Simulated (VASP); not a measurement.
# CuCl2 (P4/mmm) in VASP: notebook

Runs on CuCl2. Level: PBE. Tasks: single point.

All numbers are computed with VASP 6.6.1; they aren't measurements. Logs are shortened: lines on timing, memory, paths and dates and some standing lists are left out, and cuts for length are marked.

### Step 1. Starting point

The structure is tetragonal, space group P4/mmm (No. 123). Conventional cell: a = 4.521 Å, b = 4.521 Å, c = 4.318 Å, α = 90.00°, β = 90.00°, γ = 90.00°. Cu (site symmetry 4/mmm) has 4 Cl at 2.26 Å as nearest neighbours. Cl (site symmetry mmm) is surrounded by 2 Cu at 2.26 Å.

Measurements of this composition are mostly on another form, of space group No. 12.

### Step 2. Single point, PBE

INCAR reads:

```
ALGO = Normal
EDIFF = 1E-6
ENCUT = 520
GGA = PE
ISIF = 2
ISMEAR = 1
LASPH = T
LCHARG = F
LREAL = F
LWAVE = F
NBANDS = 20
NELM = 80
PREC = Accurate
SIGMA = 0.1
```

KPOINTS reads:

```
k-points
0
Gamma
  4 4 5
```

POSCAR reads:

```
CuCl2
1.0
    4.5206480000      0.0000000000      0.0000000000
    0.0000000000      4.5206480000      0.0000000000
    0.0000000000      0.0000000000      4.3177120000
Cu Cl
1 2
Direct
    0.0000000000      0.0000000000      0.0000000000
    0.5000000000      0.0000000000      0.0000000000
    0.0000000000      0.5000000000      0.0000000000
```

Potentials or basis: VASP PAW PBE potentials, release 64 (Cu, Cl).

On the command line:

```console
$ cat potpaw_PBE.64/Cu/POTCAR potpaw_PBE.64/Cl/POTCAR > POTCAR
$ mpirun -np 1 vasp_std > vasp.out
```

OUTCAR:

```text
EDIFF = 1E-6
   ENCUT = 520
   GGA = PE
   ISIF = 2
   ISMEAR = 1
   LASPH = T
   LREAL = F
   NELM = 80
   PREC = Accurate

 ion  position               nearest neighbor table
   1  0.000  0.000  0.000-   2 2.26   3 2.26   3 2.26   2 2.26
   2  0.500  0.000  0.000-   1 2.26   1 2.26
   3  0.000  0.500  0.000-   1 2.26   1 2.26

  LATTYP: Found a simple tetragonal cell.
 ALAT       =     4.5206480000
 C/A-ratio  =     0.9551090906

  Lattice vectors:

 A1 = (   4.5206480000,   0.0000000000,   0.0000000000)
 A2 = (   0.0000000000,   4.5206480000,   0.0000000000)
 A3 = (   0.0000000000,   0.0000000000,   4.3177120000)

Analysis of symmetry for initial positions (statically):
=====================================================================
 Subroutine PRICEL returns:
 Original cell was already a primitive cell.

 Routine SETGRP: Setting up the symmetry group for a
 simple tetragonal supercell.

 Subroutine GETGRP returns: Found 16 space group operations
 (whereof 16 operations were pure point group operations)
 out of a pool of 16 trial point group operations.

The static configuration has the point symmetry D_4h.

Analysis of symmetry for dynamics (positions and initial velocities):
=====================================================================
 Subroutine PRICEL returns:
 Original cell was already a primitive cell.

 Routine SETGRP: Setting up the symmetry group for a
 simple tetragonal supercell.

 Subroutine GETGRP returns: Found 16 space group operations
 (whereof 16 operations were pure point group operations)
 out of a pool of 16 trial point group operations.

The dynamic configuration has the point symmetry D_4h.

 Subroutine INISYM returns: Found 16 space group operations
 (whereof 16 operations are pure point group operations),
 and found     1 'primitive' translations

----------------------------------------------------------------------------------------

                                     Primitive cell

  volume of cell :      88.2379

  direct lattice vectors                    reciprocal lattice vectors
     4.520648000  0.000000000  0.000000000     0.221207225  0.000000000  0.000000000
     0.000000000  4.520648000  0.000000000     0.000000000  0.221207225  0.000000000
     0.000000000  0.000000000  4.317712000     0.000000000  0.000000000  0.231604146

  length of vectors
     4.520648000  4.520648000  4.317712000     0.221207225  0.221207225  0.231604146

  position of ions in fractional coordinates (direct lattice)
     0.000000000  0.000000000  0.000000000
     0.500000000  0.000000000  0.000000000
     0.000000000  0.500000000  0.000000000

  ion indices of the primitive-cell ions
   primitive index   ion index
                 1           1
                 2           2
                 3           3

----------------------------------------------------------------------------------------

 KPOINTS: k-points

Automatic generation of k-mesh.
 Grid dimensions read from file:
 generate k-points for:    4    4    5

 Generating k-lattice:

  Cartesian coordinates                     Fractional coordinates (reciprocal lattice)
     0.055301806  0.000000000  0.000000000     0.250000000  0.000000000  0.000000000
     0.000000000  0.055301806  0.000000000     0.000000000  0.250000000  0.000000000
     0.000000000  0.000000000  0.046320829     0.000000000  0.000000000  0.200000000

  Length of vectors
     0.055301806  0.055301806  0.046320829

  Shift w.r.t. Gamma in fractional coordinates (k-lattice)
     0.000000000  0.000000000  0.000000000

 Subroutine IBZKPT returns following result:
 ===========================================

 Found     18 irreducible k-points:

 Following reciprocal coordinates:
            Coordinates               Weight
  0.000000  0.000000  0.000000      1.000000
  0.250000  0.000000  0.000000      4.000000
  0.500000  0.000000  0.000000      2.000000
  0.250000  0.250000  0.000000      4.000000
  0.500000  0.250000  0.000000      4.000000
  0.500000  0.500000  0.000000      1.000000
[... 10 lines left out ...]
  0.500000  0.250000  0.400000      8.000000
  0.500000  0.500000  0.400000      2.000000
   k-points           NKPTS =     18   k-points in BZ     NKDIM =     18   number of bands    NBANDS=     20
   number of dos      NEDOS =    301   number of ions     NIONS =      3
   total plane-waves  NPLWV =  41472
   dimension x,y,z NGX =    36 NGY =   36 NGZ =   32
   dimension x,y,z NGXF=    72 NGYF=   72 NGZF=   64
   ions per type =               1   2
   NGX,Y,Z   is equivalent  to a cutoff of  13.24, 13.24, 12.32 a.u.
   NGXF,Y,Z  is equivalent  to a cutoff of  26.48, 26.48, 24.64 a.u.
 SYSTEM =  unknown system
   PREC   = accura    normal or accurate (medium, high low for compatibility)
   ISTART =      0    job   : 0-new  1-cont  2-samecut
   ICHARG =      2    charge: 1-file 2-atom 10-const
   ISPIN  =      1    spin polarized calculation?
   LNONCOLLINEAR =      F non collinear calculations
   LSORBIT =      F    spin-orbit coupling
   LASPH  =      T    aspherical Exc in radial PAW
   ENCUT  =  520.0 eV  38.22 Ry    6.18 a.u.   8.41  8.41  8.03*2*pi/ulx,y,z
   NELM   =     80;   NELMIN=  2; NELMDL= -5     # of ELM steps
   EDIFF  = 0.1E-05   stopping-criterion for ELM
   LREAL  =      F    real-space projection
   EDIFFG = 0.1E-04   stopping-criterion for IOM
   NSW    =      0    number of steps for IOM
   IBRION =     -1    ionic relax: 0-MD 1-quasi-New 2-CG
   NFREE  =      0    steps in history (QN), initial steepest desc. (CG)
   ISIF   =      2    stress and relaxation
   ISYM   =      2    0-nonsym 1-usesym 2-fastsym
   POTIM  = 0.5000    time-step for ionic-motion
   TEBEG  =    0.0;   TEEND  =   0.0 temperature during run
   PSTRESS=    0.0 pullay stress
   NELECT =      25.0000    total number of electrons
   NUPDOWN=      -1.0000    fix difference up-down
   EMIN   =  10.00;   EMAX   =-10.00  energy-range for DOS
   EFERMI =   0.00;   METHOD = LEGACY
   ISMEAR =     1;   SIGMA  =   0.10  broadening in eV -4-tet -1-fermi 0-gaus
   EFERMI_NEDOS =   21; number of points for ismear=-14 and -15
   IALGO  =     38    algorithm
   IMIX   =      4    mixing-type and parameters
     AMIX     =   0.40;   BMIX     =  1.00
     AMIX_MAG =   1.60;   BMIX_MAG =  1.00
  volume/ion in A,a.u.               =      29.41       198.49
  Fermi-wavevector in a.u.,A,eV,Ry     =   1.075234  2.031898 15.730090  1.156129
  Thomas-Fermi vector in A             =   2.211085
   LORBIT       =      0    0 simple, 1 ext, 2 COOP (PROOUT), +10 PAW based schemes
   GGA     = PE    functional components
   LHFCALC =     F    Hartree Fock is set to
   AEXX    =    0.0000 exact exchange contribution
   IVDW    =     0    specifies the selected vdW correction
   LEPSILON=     F    determine dielectric tensor
   LRPA    =     F    only Hartree local field effects (RPA)
 non-spin polarized calculation
 Methfessel and Paxton  Order N= 1 SIGMA  =   0.10
  energy-cutoff  :      520.00
  volume of cell :       88.24
 maximum number of plane-waves:      2404
 NGX is ok and might be reduce to    36
   NGX = 17   NGY = 17   NGZ = 17

 number of electron      25.0000003 magnetization

 Free energy of the ion-electron system (eV)
  ---------------------------------------------------
  ext. energy  EPLUGINS =         0.00000000
  ---------------------------------------------------
  free energy    TOTEN  =        -8.34480255 eV

  energy without entropy =       -8.33765543  energy(sigma->0) =       -8.34242017

 E-fermi :  -0.6018     XC(G=0):  -7.3704

 val. band max:       -0.6263194904   @ k =   0.5000   0.5000   0.4000
 cond. band min:      -0.5877378076   @ k =   0.2500   0.2500   0.0000
 fundamental gap:      0.0385816828
 Fermi energy:        -0.6018316080

 k-point     1 :       0.0000    0.0000    0.0000
  band No.  band energies     occupation
      1     -15.4981      2.00000
      2     -14.3726      2.00000
      3      -4.7043      2.00000
      4      -4.7043      2.00000
      5      -3.0859      2.00000
      6      -2.8558      2.00000
[... 12 lines left out ...]
     19      10.7834      0.00000
     20      10.9636      0.00000

 k-point     2 :       0.2500    0.0000    0.0000
  band No.  band energies     occupation
      1     -15.3182      2.00000
      2     -14.5059      2.00000
      3      -5.4289      2.00000
      4      -4.5448      2.00000
      5      -3.3686      2.00000
      6      -3.1898      2.00000
[... 12 lines left out ...]
     19      10.0956      0.00000
     20      11.3063      0.00000

 k-point     3 :       0.5000    0.0000    0.0000
  band No.  band energies     occupation
      1     -14.9723      2.00000
      2     -14.8054      2.00000
      3      -5.9445      2.00000
      4      -4.2685      2.00000
      5      -3.7519      2.00000
      6      -3.3674      2.00000
[... 12 lines left out ...]
     19      10.8619      0.00000
     20      11.0511      0.00000

 k-point     4 :       0.2500    0.2500    0.0000
  band No.  band energies     occupation
      1     -15.1645      2.00000
      2     -14.5809      2.00000
      3      -5.8332      2.00000
      4      -5.0145      2.00000
      5      -3.9754      2.00000
      6      -3.2249      2.00000
[... 12 lines left out ...]
     19      10.4784      0.00000
     20      10.9414      0.00000

 k-point     5 :       0.5000    0.2500    0.0000
  band No.  band energies     occupation
      1     -14.8756      2.00000
      2     -14.7892      2.00000
      3      -6.3631      2.00000
      4      -5.0568      2.00000
      5      -4.3690      2.00000
      6      -3.3572      2.00000
[... 12 lines left out ...]
     19       9.4251      0.00000
     20      10.4515      0.00000
[... 215 lines left out ...]
      6      -3.5952      2.00000
[... 12 lines left out ...]
     19      10.8065      0.00000
     20      10.8795      0.00000

 k-point    16 :       0.2500    0.2500    0.4000
  band No.  band energies     occupation
      1     -15.1315      2.00000
      2     -14.5556      2.00000
      3      -5.7737      2.00000
      4      -4.9962      2.00000
      5      -3.9430      2.00000
      6      -3.5372      2.00000
[... 12 lines left out ...]
     19      10.7945      0.00000
     20      11.0670      0.00000

 k-point    17 :       0.5000    0.2500    0.4000
  band No.  band energies     occupation
      1     -14.8465      2.00000
      2     -14.7604      2.00000
      3      -6.3034      2.00000
      4      -5.0416      2.00000
      5      -4.3257      2.00000
      6      -3.5753      2.00000
[... 12 lines left out ...]
     19      10.3753      0.00000
     20      10.5906      0.00000

 k-point    18 :       0.5000    0.5000    0.4000
  band No.  band energies     occupation
      1     -14.7446      2.00000
      2     -14.7446      2.00000
      3      -6.8318      2.00000
      4      -5.2593      2.00000
      5      -4.6965      2.00000
      6      -3.5557      2.00000
[... 12 lines left out ...]
     19      10.4150      0.00000
     20      10.4150      0.00000

------------------------ aborting loop because EDIFF is reached ----------------------------------------

  FORCE on cell =-STRESS in cart. coord.  units (eV):
  Direction    XX          YY          ZZ          XY          YZ          ZX
  --------------------------------------------------------------------------------------
  -------------------------------------------------------------------------------------
  Total        0.0345437      0.0345437      0.1643001      0.0000000      0.0000000      0.0000000
  in kB        0.6272268      0.6272268      2.9832747      0.0000000      0.0000000      0.0000000
  external PRESSURE =       1.4125761 kB  Pullay stress =       0.0000000 kB

 VOLUME and BASIS-vectors are now :
 -----------------------------------------------------------------------------
  energy-cutoff  :      520.00
  volume of cell :       88.24
      direct lattice vectors                 reciprocal lattice vectors
     4.520648000  0.000000000  0.000000000     0.221207225  0.000000000  0.000000000
     0.000000000  4.520648000  0.000000000     0.000000000  0.221207225  0.000000000
     0.000000000  0.000000000  4.317712000     0.000000000  0.000000000  0.231604146

 POSITION                                       TOTAL-FORCE (eV/Angst)
 -----------------------------------------------------------------------------------
      0.00000      0.00000      0.00000         0.000000      0.000000      0.000000
      2.26032      0.00000      0.00000         0.000000      0.000000      0.000000
      0.00000      2.26032      0.00000         0.000000      0.000000      0.000000
 -----------------------------------------------------------------------------------
    total drift:                               -0.000000     -0.000000     -0.000000

  FREE ENERGIE OF THE ION-ELECTRON SYSTEM (eV)
  ---------------------------------------------------
  free  energy   TOTEN  =        -8.3448025478 eV

  energy  without entropy=       -8.3376554270  energy(sigma->0) =       -8.34242017
```

It took 25 s on 1 thread of Intel Xeon Platinum 8488C (Sapphire Rapids), shared host; peak memory 0.19 GiB.

Results:

```yaml
Free_energy: -8.3448 eV
Pressure: 0.1 GPa
Band_gap_on_the_k_mesh: none (metal or under the smearing width)
```

Stress tensor (GPa, compression positive):
```
0.06 0.00 0.00
0.00 0.06 0.00
0.00 0.00 0.30
```

Levels at points of the mesh, in eV from the Fermi level:
```csv
k point,band 9,band 10,band 11,band 12,band 13,band 14,band 15,band 16
"(0.00, 0.00, 0.00)",-2.02,-1.88,-1.10,-0.94,-0.94,2.47,6.11,9.27
"(0.50, 0.00, 0.00)",-1.90,-1.71,-1.13,-0.81,-0.63,5.71,7.45,8.10
"(0.50, 0.50, 0.00)",-1.29,-0.61,-0.61,-0.04,1.48,6.50,7.52,7.71
```

Caveat: this functional lacks dispersion, which binds the layers, so the pressure and a relaxed spacing across them are unreliable; an odd number of electrons without spin polarisation forces a metal; a magnetic or distorted state may lie lower; the run has no spin polarisation; semilocal functionals often make such compounds metallic where correlation or magnetic order opens a gap, which also shifts bond lengths.

### Step 3. Single point, PBE

INCAR reads:

```
SYSTEM = CuCl2
PREC = Accurate
ENCUT = 520
EDIFF = 1E-6
ISMEAR = 1
SIGMA = 0.1
LREAL = .False.
LASPH = .True.
NELM = 80
ALGO = Normal
ISIF = 2
LWAVE = .False.
LCHARG = .False.
GGA = PE
NBANDS = 20
```

KPOINTS reads:

```
regular mesh
0
Gamma
  4 4 5
  0 0 0
```

POSCAR is that of step 2.

Potentials or basis: VASP PAW PBE potentials, release 64 (Cu, Cl).

On the command line:

```console
$ cat potpaw_PBE.64/Cu/POTCAR potpaw_PBE.64/Cl/POTCAR > POTCAR
$ mpirun -np 1 vasp_std > vasp.out
```

It took 19 s on 1 thread of Intel Xeon Platinum 8488C (Sapphire Rapids), shared host; peak memory 0.19 GiB.

Results (log left out):

| Quantity | Value |
| --- | --- |
| Free energy | -8.3448 eV |
| Pressure | 0.1 GPa |
| Band gap on the k mesh | none (metal or under the smearing width) |

Stress tensor (GPa, compression positive):
```
0.06 0.00 0.00
0.00 0.06 0.00
0.00 0.00 0.30
```

Levels at points of the mesh, in eV from the Fermi level:
| k point | band 10 | band 11 | band 12 | band 13 | band 14 | band 15 |
| --- | --- | --- | --- | --- | --- | --- |
| (0.00, 0.00, 0.00) | -1.88 | -1.10 | -0.94 | -0.94 | 2.47 | 6.11 |
| (0.50, 0.00, 0.00) | -1.71 | -1.13 | -0.81 | -0.63 | 5.71 | 7.45 |
| (0.50, 0.50, 0.00) | -0.61 | -0.61 | -0.04 | 1.48 | 6.50 | 7.52 |

Caveat: this functional lacks dispersion, which binds the layers, so the pressure and a relaxed spacing across them are unreliable; an odd number of electrons without spin polarisation forces a metal; a magnetic or distorted state may lie lower; the run has no spin polarisation; semilocal functionals often make such compounds metallic where correlation or magnetic order opens a gap, which also shifts bond lengths.

### Step 4. Single point, PBE

INCAR reads:

```
PREC = Accurate ; ENCUT = 520
EDIFF = 1E-7 ; ISMEAR = 1
SIGMA = 0.1 ; LREAL = F
LASPH = T ; NELM = 60
ALGO = Normal ; ISIF = 2
LWAVE = F ; LCHARG = F
GGA = PE ; NBANDS = 20
```

KPOINTS reads:

```
Automatic mesh
0
Gamma
  4 4 5
```

POSCAR is that of step 3.

On the command line:

```console
$ cat potpaw_PBE.64/Cu/POTCAR potpaw_PBE.64/Cl/POTCAR > POTCAR
$ mpirun -np 1 vasp_std > vasp.out
```

It took 18 s on 1 thread of Intel Xeon Platinum 8488C (Sapphire Rapids), shared host; peak memory 0.19 GiB.

The run converged. Its results:

```
Free energy            : -8.3448 eV
Pressure               : 0.1 GPa
Band gap on the k mesh : none (metal or under the smearing width)
```

Stress tensor (GPa, compression positive):
```
0.01 0.00 0.00
0.00 0.01 0.00
0.00 0.00 0.24
```

Levels at points of the mesh, in eV from the Fermi level:
| k point | band 10 | band 11 | band 12 | band 13 | band 14 | band 15 |
| --- | --- | --- | --- | --- | --- | --- |
| (0.00, 0.00, 0.00) | -1.88 | -1.10 | -0.94 | -0.94 | 2.47 | 6.11 |
| (0.50, 0.00, 0.00) | -1.71 | -1.13 | -0.81 | -0.63 | 5.71 | 7.45 |
| (0.50, 0.50, 0.00) | -0.61 | -0.61 | -0.04 | 1.48 | 6.50 | 7.52 |

Caveat: this functional lacks dispersion, which binds the layers, so the pressure and a relaxed spacing across them are unreliable; an odd number of electrons without spin polarisation forces a metal; a magnetic or distorted state may lie lower; the run has no spin polarisation; semilocal functionals often make such compounds metallic where correlation or magnetic order opens a gap, which also shifts bond lengths. With open d or f shells a metallic result of PBE can be an artefact of self-interaction; +U or a hybrid may open a gap.
